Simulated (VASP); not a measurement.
# TlCl (Fm-3m) in VASP: notebook

One crystal, TlCl, is run at these levels: r2SCAN; tasks: single point, relaxation of cell and atoms.

Everything below comes from runs of VASP 6.6.1. Logs are shortened: lines on timing, memory, paths and dates and some standing lists are left out, and cuts for length are marked.

## (1) The structure

Symmetry: Fm-3m, No. 225, cubic system. The conventional cell has a = 6.439 Å, b = 6.439 Å, c = 6.439 Å, α = 90.00°, β = 90.00°, γ = 90.00°. Tl (site symmetry m-3m) has 6 Cl at 3.22 Å as nearest neighbours. Cl (site symmetry m-3m) is surrounded by 6 Tl at 3.22 Å.

The cell comes from a database or a generator and needn't be the stable form of this composition.

## (2) Single point, r2SCAN

POSCAR

```
TlCl
1.0
    0.0000000000      3.2195507644      3.2195507644
    3.2195507644      0.0000000000      3.2195507644
    3.2195507644      3.2195507644      0.0000000000
Tl Cl
1 1
Direct
    0.0000000000      0.0000000000      0.0000000000
    0.5000000000      0.5000000000      0.5000000000
```

INCAR.step1

```
SYSTEM = TlCl
ALGO = Normal ; EDIFF = 1E-4
ENCUT = 520 ; GGA = PE
ISMEAR = 0 ; LASPH = .True.
LCHARG = .False. ; LREAL = .False.
LWAVE = .True. ; NBANDS = 17
NELM = 80 ; PREC = Accurate
SIGMA = 0.05
```

INCAR.step2

```
SYSTEM = TlCl
ALGO = Normal ; EDIFF = 1E-6
ENCUT = 520 ; ISIF = 2
ISMEAR = 0 ; ISTART = 1
LASPH = .True. ; LCHARG = .False.
LMIXTAU = .True. ; LREAL = .False.
LWAVE = .False. ; METAGGA = R2SCAN
NBANDS = 17 ; NELM = 80
PREC = Accurate ; SIGMA = 0.05
```

KPOINTS

```
k-points
0
Gamma
  6 6 6
  0 0 0
```

Potentials or basis: VASP PAW PBE potentials, release 64 (Tl_d, Cl).

Command:

```
$ cat potpaw_PBE.64/Tl_d/POTCAR potpaw_PBE.64/Cl/POTCAR > POTCAR
$ cp INCAR.step1 INCAR
$ mpirun -np 1 vasp_std > vasp.out
$ cp INCAR.step2 INCAR
$ mpirun -np 1 vasp_std > vasp.out
```

OUTCAR:

```text
SYSTEM = TlCl
   EDIFF = 1E-6
   ENCUT = 520
   ISIF = 2
   ISMEAR = 0
   ISTART = 1
   LASPH = .True.
   LREAL = .False.
   METAGGA = R2SCAN
   NELM = 80
   PREC = Accurate

 ion  position               nearest neighbor table
   1  0.000  0.000  0.000-   2 3.22   2 3.22   2 3.22   2 3.22   2 3.22   2 3.22
   2  0.500  0.500  0.500-   1 3.22   1 3.22   1 3.22   1 3.22   1 3.22   1 3.22

  LATTYP: Found a face centered cubic cell.
 ALAT       =     6.4391015288

  Lattice vectors:

 A1 = (   0.0000000000,   3.2195507644,   3.2195507644)
 A2 = (   3.2195507644,   0.0000000000,   3.2195507644)
 A3 = (   3.2195507644,   3.2195507644,   0.0000000000)

Analysis of symmetry for initial positions (statically):
=====================================================================
 Subroutine PRICEL returns:
 Original cell was already a primitive cell.

 Routine SETGRP: Setting up the symmetry group for a
 face centered cubic supercell.

 Subroutine GETGRP returns: Found 48 space group operations
 (whereof 48 operations were pure point group operations)
 out of a pool of 48 trial point group operations.

The static configuration has the point symmetry O_h .

Analysis of symmetry for dynamics (positions and initial velocities):
=====================================================================
 Subroutine PRICEL returns:
 Original cell was already a primitive cell.

 Routine SETGRP: Setting up the symmetry group for a
 face centered cubic supercell.

 Subroutine GETGRP returns: Found 48 space group operations
 (whereof 48 operations were pure point group operations)
 out of a pool of 48 trial point group operations.

The dynamic configuration has the point symmetry O_h .

 Subroutine INISYM returns: Found 48 space group operations
 (whereof 48 operations are pure point group operations),
 and found     1 'primitive' translations

----------------------------------------------------------------------------------------

                                     Primitive cell

  volume of cell :      66.7446

  direct lattice vectors                    reciprocal lattice vectors
     0.000000000  3.219550764  3.219550764    -0.155301170  0.155301170  0.155301170
     3.219550764  0.000000000  3.219550764     0.155301170 -0.155301170  0.155301170
     3.219550764  3.219550764  0.000000000     0.155301170  0.155301170 -0.155301170

  length of vectors
     4.553132356  4.553132356  4.553132356     0.268989517  0.268989517  0.268989517

  position of ions in fractional coordinates (direct lattice)
     0.000000000  0.000000000  0.000000000
     0.500000000  0.500000000  0.500000000

  ion indices of the primitive-cell ions
   primitive index   ion index
                 1           1
                 2           2

----------------------------------------------------------------------------------------

 KPOINTS: k-points

Automatic generation of k-mesh.
 Grid dimensions read from file:
 generate k-points for:    6    6    6

 Generating k-lattice:

  Cartesian coordinates                     Fractional coordinates (reciprocal lattice)
    -0.025883528  0.025883528  0.025883528     0.166666667  0.000000000  0.000000000
     0.025883528 -0.025883528  0.025883528     0.000000000  0.166666667  0.000000000
     0.025883528  0.025883528 -0.025883528     0.000000000  0.000000000  0.166666667

  Length of vectors
     0.044831586  0.044831586  0.044831586

  Shift w.r.t. Gamma in fractional coordinates (k-lattice)
     0.000000000  0.000000000  0.000000000

 Subroutine IBZKPT returns following result:
 ===========================================

 Found     16 irreducible k-points:

 Following reciprocal coordinates:
            Coordinates               Weight
  0.000000  0.000000  0.000000      1.000000
  0.166667  0.000000  0.000000      8.000000
  0.333333  0.000000  0.000000      8.000000
  0.500000  0.000000  0.000000      4.000000
  0.166667  0.166667  0.000000      6.000000
  0.333333  0.166667  0.000000     24.000000
[... 8 lines left out ...]
 -0.333333  0.333333  0.166667     24.000000
 -0.333333  0.500000  0.166667     12.000000
   k-points           NKPTS =     16   k-points in BZ     NKDIM =     16   number of bands    NBANDS=     17
   number of dos      NEDOS =    301   number of ions     NIONS =      2
   total plane-waves  NPLWV =  46656
   dimension x,y,z NGX =    36 NGY =   36 NGZ =   36
   dimension x,y,z NGXF=    72 NGYF=   72 NGZF=   72
   ions per type =               1   1
   NGX,Y,Z   is equivalent  to a cutoff of  13.14, 13.14, 13.14 a.u.
   NGXF,Y,Z  is equivalent  to a cutoff of  26.29, 26.29, 26.29 a.u.
 SYSTEM =  TlCl
   PREC   = accura    normal or accurate (medium, high low for compatibility)
   ISTART =      1    job   : 0-new  1-cont  2-samecut
   ICHARG =      0    charge: 1-file 2-atom 10-const
   ISPIN  =      1    spin polarized calculation?
   LNONCOLLINEAR =      F non collinear calculations
   LSORBIT =      F    spin-orbit coupling
   LASPH  =      T    aspherical Exc in radial PAW
   ENCUT  =  520.0 eV  38.22 Ry    6.18 a.u.   8.47  8.47  8.47*2*pi/ulx,y,z
   NELM   =     80;   NELMIN=  2; NELMDL=  0     # of ELM steps
   EDIFF  = 0.1E-05   stopping-criterion for ELM
   LREAL  =      F    real-space projection
   EDIFFG = 0.1E-04   stopping-criterion for IOM
   NSW    =      0    number of steps for IOM
   IBRION =     -1    ionic relax: 0-MD 1-quasi-New 2-CG
   NFREE  =      0    steps in history (QN), initial steepest desc. (CG)
   ISIF   =      2    stress and relaxation
   ISYM   =      2    0-nonsym 1-usesym 2-fastsym
   POTIM  = 0.5000    time-step for ionic-motion
   TEBEG  =    0.0;   TEEND  =   0.0 temperature during run
   PSTRESS=    0.0 pullay stress
   NELECT =      20.0000    total number of electrons
   NUPDOWN=      -1.0000    fix difference up-down
   EMIN   =  10.00;   EMAX   =-10.00  energy-range for DOS
   EFERMI =   0.00;   METHOD = LEGACY
   ISMEAR =     0;   SIGMA  =   0.05  broadening in eV -4-tet -1-fermi 0-gaus
   EFERMI_NEDOS =   21; number of points for ismear=-14 and -15
   IALGO  =     38    algorithm
   IMIX   =      4    mixing-type and parameters
     AMIX     =   0.40;   BMIX     =  1.00
     AMIX_MAG =   1.60;   BMIX_MAG =  1.00
  volume/ion in A,a.u.               =      33.37       225.21
  Fermi-wavevector in a.u.,A,eV,Ry     =   1.095501  2.070197 16.328665  1.200123
  Thomas-Fermi vector in A             =   2.231826
   LORBIT       =      0    0 simple, 1 ext, 2 COOP (PROOUT), +10 PAW based schemes
   METAGGA = R2SCAN    functional components
   LHFCALC =     F    Hartree Fock is set to
   AEXX    =    0.0000 exact exchange contribution
   IVDW    =     0    specifies the selected vdW correction
   LEPSILON=     F    determine dielectric tensor
   LRPA    =     F    only Hartree local field effects (RPA)
 non-spin polarized calculation
 Gauss-broadening in eV      SIGMA  =   0.05
  energy-cutoff  :      520.00
  volume of cell :       66.74
 maximum number of plane-waves:      1820
 NGX is ok and might be reduce to    36
   NGX = 17   NGY = 17   NGZ = 17

 number of electron      20.0000001 magnetization

 Free energy of the ion-electron system (eV)
  ---------------------------------------------------
  ext. energy  EPLUGINS =         0.00000000
  ---------------------------------------------------
  free energy    TOTEN  =       -61.53932576 eV

  energy without entropy =      -61.53932576  energy(sigma->0) =      -61.53932576

 E-fermi :   1.5546     XC(G=0):  -8.6931

 val. band max:        1.3053325308   @ k =   0.5000   0.0000   0.0000
 cond. band min:       4.0378755603   @ k =   0.5000   0.0000   0.0000
 fundamental gap:      2.7325430294
 Fermi energy:         1.5545972318

 k-point     1 :       0.0000    0.0000    0.0000
  band No.  band energies     occupation
      1     -13.1819      2.00000
      2      -8.7931      2.00000
      3      -8.7931      2.00000
      4      -8.7931      2.00000
      5      -8.7615      2.00000
      6      -8.7615      2.00000
[... 9 lines left out ...]
     16      10.7373      0.00000
     17      11.3915      0.00000

 k-point     2 :       0.1667    0.0000    0.0000
  band No.  band energies     occupation
      1     -13.1421      2.00000
      2      -8.7932      2.00000
      3      -8.7889      2.00000
      4      -8.7889      2.00000
      5      -8.7662      2.00000
      6      -8.7662      2.00000
[... 9 lines left out ...]
     16      11.2648      0.00000
     17      13.0474      0.00000

 k-point     3 :       0.3333    0.0000    0.0000
  band No.  band energies     occupation
      1     -13.0604      2.00000
      2      -8.8010      2.00000
      3      -8.8010      2.00000
      4      -8.7946      2.00000
      5      -8.7549      2.00000
      6      -8.7549      2.00000
[... 9 lines left out ...]
     16      12.4586      0.00000
     17      14.3343      0.00000

 k-point     4 :       0.5000    0.0000    0.0000
  band No.  band energies     occupation
      1     -13.0185      2.00000
      2      -8.8106      2.00000
      3      -8.8106      2.00000
      4      -8.7962      2.00000
      5      -8.7456      2.00000
      6      -8.7456      2.00000
[... 9 lines left out ...]
     16      13.7627      0.00000
     17      13.7627      0.00000
[... 183 lines left out ...]
      1     -13.0400      2.00000
      2      -8.7958      2.00000
      3      -8.7796      2.00000
      4      -8.7650      2.00000
      5      -8.7530      2.00000
      6      -8.7181      2.00000
[... 9 lines left out ...]
     16      13.8992      0.00000
     17      14.0448      0.00000

 k-point    15 :      -0.3333    0.3333    0.1667
  band No.  band energies     occupation
      1     -13.0224      2.00000
      2      -8.7881      2.00000
      3      -8.7795      2.00000
      4      -8.7725      2.00000
      5      -8.7437      2.00000
      6      -8.6996      2.00000
[... 9 lines left out ...]
     16      14.6191      0.00000
     17      14.6307      0.00000

 k-point    16 :      -0.3333    0.5000    0.1667
  band No.  band energies     occupation
      1     -13.0287      2.00000
      2      -8.7993      2.00000
      3      -8.7615      2.00000
      4      -8.7592      2.00000
      5      -8.7375      2.00000
      6      -8.6683      2.00000
[... 9 lines left out ...]
     16      14.3171      0.00000
     17      15.4382      0.00000

------------------------ aborting loop because EDIFF is reached ----------------------------------------

  FORCE on cell =-STRESS in cart. coord.  units (eV):
  Direction    XX          YY          ZZ          XY          YZ          ZX
  --------------------------------------------------------------------------------------
  -------------------------------------------------------------------------------------
  Total       -0.0415044     -0.0415044     -0.0415044     -0.0000000      0.0000000     -0.0000000
  in kB       -0.9962964     -0.9962964     -0.9962964     -0.0000000      0.0000000     -0.0000000
  external PRESSURE =      -0.9962964 kB  Pullay stress =       0.0000000 kB

 VOLUME and BASIS-vectors are now :
 -----------------------------------------------------------------------------
  energy-cutoff  :      520.00
  volume of cell :       66.74
      direct lattice vectors                 reciprocal lattice vectors
     0.000000000  3.219550764  3.219550764    -0.155301170  0.155301170  0.155301170
     3.219550764  0.000000000  3.219550764     0.155301170 -0.155301170  0.155301170
     3.219550764  3.219550764  0.000000000     0.155301170  0.155301170 -0.155301170

 POSITION                                       TOTAL-FORCE (eV/Angst)
 -----------------------------------------------------------------------------------
      0.00000      0.00000      0.00000         0.000000      0.000000     -0.000000
      3.21955      3.21955      3.21955         0.000000      0.000000      0.000000
 -----------------------------------------------------------------------------------
    total drift:                                0.000000      0.000000      0.000000

  FREE ENERGIE OF THE ION-ELECTRON SYSTEM (eV)
  ---------------------------------------------------
  free  energy   TOTEN  =       -61.5393257612 eV

  energy  without entropy=      -61.5393257612  energy(sigma->0) =      -61.53932576
```

Wall time 40 s (1 thread of Intel Xeon 6975P-C (Granite Rapids), shared host); peak memory 0.22 GiB.

What came out:

* Free energy: -61.5393 eV
* Pressure: -0.1 GPa
* Band gap on the k mesh: 2.73 eV, direct

Caveat: the PAW data sets were made with another functional, which shifts forces and pressure a little; spin-orbit coupling is left out, which as a rule narrows the gap of such compounds by several tenths of an eV. r2SCAN opens gaps a little over a GGA but as a rule still falls short of measured ones.

## (3) Single point, r2SCAN

POSCAR is that of step 2.

INCAR.step1

```
SYSTEM = TlCl
ALGO = Normal
EDIFF = 1E-4
ENCUT = 520
GGA = PE
ISMEAR = 0
LASPH = .TRUE.
LCHARG = .FALSE.
LREAL = .FALSE.
LWAVE = .TRUE.
NBANDS = 17
NELM = 100
PREC = Accurate
SIGMA = 0.02
```

INCAR.step2

```
SYSTEM = TlCl
ALGO = Normal
EDIFF = 1E-7
ENCUT = 520
ISIF = 2
ISMEAR = 0
ISTART = 1
LASPH = .TRUE.
LCHARG = .TRUE.
LELF = .TRUE.
LMIXTAU = .TRUE.
LREAL = .FALSE.
LVHAR = .TRUE.
LWAVE = .FALSE.
METAGGA = R2SCAN
NBANDS = 17
NELM = 100
PREC = Accurate
SIGMA = 0.02
```

KPOINTS

```
k-points
0
G
  6 6 6
  0 0 0
```

Potentials or basis: VASP PAW PBE potentials, release 64 (Tl_d, Cl).

Command:

```
$ cat potpaw_PBE.64/Tl_d/POTCAR potpaw_PBE.64/Cl/POTCAR > POTCAR
$ cp INCAR.step1 INCAR
$ mpirun -np 1 vasp_std > vasp.out
$ cp INCAR.step2 INCAR
$ mpirun -np 1 vasp_std > vasp.out
```

Wall time 40 s (1 thread of Intel Xeon 6975P-C (Granite Rapids), shared host); peak memory 0.22 GiB.

The run converged. Its results:

```
Free energy            : -61.5393 eV
Pressure               : -0.1 GPa
Band gap on the k mesh : 2.73 eV, direct
```

Levels at points of the mesh, in eV from the valence-band top:
| k point | band 6 | band 7 | band 8 | band 9 | band 10 | band 11 | band 12 | band 13 | band 14 | band 15 |
| --- | --- | --- | --- | --- | --- | --- | --- | --- | --- | --- |
| (0.00, 0.00, 0.00) | -10.07 | -3.96 | -1.94 | -1.94 | -1.94 | 7.40 | 7.40 | 7.40 | 9.43 | 9.43 |
| (0.50, 0.00, 0.00) | -10.05 | -5.07 | -1.78 | -1.78 | 0.00 | 2.73 | 5.21 | 5.21 | 9.71 | 12.09 |
| (0.50, 0.50, 0.00) | -9.96 | -3.47 | -3.14 | -2.39 | -2.39 | 5.33 | 6.69 | 6.69 | 6.78 | 12.30 |

Caveat: the PAW data sets were made with another functional, which shifts forces and pressure a little; spin-orbit coupling is left out, which as a rule narrows the gap of such compounds by several tenths of an eV. A k mesh can miss the band edges.

[end of part 1 of 2]
